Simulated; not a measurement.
**Relaxed lattice of InGa3N4 against the dispersion correction**

Method: plane-wave DFT with PAW (420 eV, 500 eV for r²SCAN). Each run relaxes cell and atoms to zero pressure from this start:

```yaml
crystal:
  lattice:
    - [3.30561, 0.00000, 0.00000]
    - [-1.65280, 2.86274, 0.00000]
    - [0.00000, 0.00000, 10.82516]
  atoms:
    - { symbol: In, position: [0.00000, 0.00000, 0.99853] }
    - { symbol: Ga, position: [0.66667, 0.33333, 0.25949] }
    - { symbol: Ga, position: [0.66667, 0.33333, 0.73801] }
    - { symbol: Ga, position: [0.00000, 0.00000, 0.49822] }
    - { symbol: N, position: [0.66667, 0.33333, 0.07996] }
    - { symbol: N, position: [0.66667, 0.33333, 0.55597] }
    - { symbol: N, position: [0.00000, 0.00000, 0.31644] }
    - { symbol: N, position: [0.00000, 0.00000, 0.79518] }
```

The Γ-centred k-mesh is 12×12×4. The occupation rule is Gaussian smearing, 0.02 eV and the spin treatment is unpolarised.

Lengths are those of the conventional cell, space group P3m1.

Problem. Order by relaxed volume, smallest first.
A. PBE, none
B. r2SCAN, rVV10
C. PBE, D3(BJ)
D. PBE, D3(BJ)+ATM
E. PBE, D4
F. r2SCAN, none

Solution. B (12.30 Å³/atom), F (12.38 Å³/atom), E (12.42 Å³/atom), C (12.53 Å³/atom), D (12.56 Å³/atom), A (12.80 Å³/atom).

| dispersion correction | a (Å) | c (Å) | volume (Å³/atom) | gap on mesh (eV) |
| --- | --- | --- | --- | --- |
| PBE, none | 3.304 | 10.831 | 12.80 | 0.59 |
| PBE, D3(BJ) | 3.279 | 10.765 | 12.53 | 0.67 |
| PBE, D3(BJ)+ATM | 3.282 | 10.774 | 12.56 | 0.66 |
| PBE, D4 | 3.269 | 10.735 | 12.42 | 0.70 |
| r2SCAN, none | 3.267 | 10.718 | 12.38 | 1.07 |
| r2SCAN, rVV10 | 3.259 | 10.698 | 12.30 | 1.06 |

Cost: 6 runs of about 51 core-minutes in all, on Intel Xeon Processor @ 2.50GHz (Skylake/Cascade Lake) (shared hosts).